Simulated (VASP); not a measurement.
Set up this calculation in VASP 6.6.1, as the native input.

* Task: band structure
* Functional: TB-mBJ
* Potentials or basis: VASP PAW PBE potentials, release 64 (Ga_d, P)
* Cutoff: 520 eV
* k mesh: 6 × 6 × 3
* Occupations: fermi-dirac, width 0.05 eV
* Spin: spin-orbit coupling, no magnetisation
* Further INCAR settings: ALGO = Normal; EDIFF = 1e-06; NBANDS = 50

The system is GaP.

```
Ga P
1.0
     3.84172    0.00000    0.00000
    -1.92086    3.32703    0.00000
     0.00000    0.00000    6.33293
Ga P
2 2
Direct
  0.33333 0.66667 0.00005
  0.66667 0.33333 0.50005
  0.33333 0.66667 0.37395
  0.66667 0.33333 0.87395
```

Measurements of this composition are mostly on another form, of space group No. 216.

One way to write it, as run:

POSCAR

```
GaP
1.0
    3.8417188846      0.0000000000      0.0000000000
   -1.9208594423      3.3270261483      0.0000000000
    0.0000000000      0.0000000000      6.3329327300
Ga P
2 2
Direct
    0.3333333333      0.6666666667      0.0000544900
    0.6666666667      0.3333333333      0.5000544900
    0.3333333333      0.6666666667      0.3739455100
    0.6666666667      0.3333333333      0.8739455100
```

INCAR.step1

```
ALGO = Normal ; EDIFF = 1E-5
ENCUT = 520 ; GGA = PE
GGA_COMPAT = F ; ISIF = 2
ISMEAR = -1 ; LASPH = T
LCHARG = F ; LNONCOLLINEAR = T
LORBIT = 11 ; LREAL = F
LSORBIT = T ; LWAVE = T
MAGMOM = 0 0 0 0 0 0 0 0 0 0 0 0 ; NBANDS = 50
NELM = 80 ; PREC = Accurate
SIGMA = 0.05
```

INCAR.step2

```
ALGO = Normal ; EDIFF = 1E-6
ENCUT = 520 ; GGA_COMPAT = F
ISIF = 2 ; ISMEAR = -1
ISTART = 1 ; LASPH = T
LCHARG = F ; LNONCOLLINEAR = T
LORBIT = 11 ; LREAL = F
LSORBIT = T ; LWAVE = F
MAGMOM = 0 0 0 0 0 0 0 0 0 0 0 0 ; METAGGA = MBJ
NBANDS = 50 ; NELM = 80
PREC = Accurate ; SIGMA = 0.05
```

KPOINTS

```
k-points
0
Gamma
  6 6 3
```

KPOINTS_OPT

```
path GMKGALHA,LM,KH
10
line-mode
reciprocal
 0.0000000000  0.0000000000  0.0000000000  G
 0.5000000000  0.0000000000  0.0000000000  M

 0.5000000000  0.0000000000  0.0000000000  M
 0.3333333333  0.3333333333  0.0000000000  K

 0.3333333333  0.3333333333  0.0000000000  K
 0.0000000000  0.0000000000  0.0000000000  G

 0.0000000000  0.0000000000  0.0000000000  G
 0.0000000000  0.0000000000  0.5000000000  A

 0.0000000000  0.0000000000  0.5000000000  A
 0.5000000000  0.0000000000  0.5000000000  L

 0.5000000000  0.0000000000  0.5000000000  L
 0.3333333333  0.3333333333  0.5000000000  H

 0.3333333333  0.3333333333  0.5000000000  H
 0.0000000000  0.0000000000  0.5000000000  A

 0.5000000000  0.0000000000  0.5000000000  L
 0.5000000000  0.0000000000  0.0000000000  M

 0.3333333333  0.3333333333  0.0000000000  K
 0.3333333333  0.3333333333  0.5000000000  H
```

Potentials or basis: VASP PAW PBE potentials, release 64 (Ga_d, P).

Launch:

```bash
$ cat potpaw_PBE.64/Ga_d/POTCAR potpaw_PBE.64/P/POTCAR > POTCAR
$ cp INCAR.step1 INCAR
$ mpirun -np 1 vasp_ncl > vasp.out
$ cp INCAR.step2 INCAR
$ mpirun -np 1 vasp_ncl > vasp.out
```

It gave:

| Item | Value |
| --- | --- |
| Valence electrons inside the program's atomic spheres | Ga 11.47; P 2.58 |

It took 22 min on 1 thread of Intel(R) Xeon(R) Platinum 8488C (Sapphire Rapids), with other jobs on the host, peak memory 0.5 GiB.
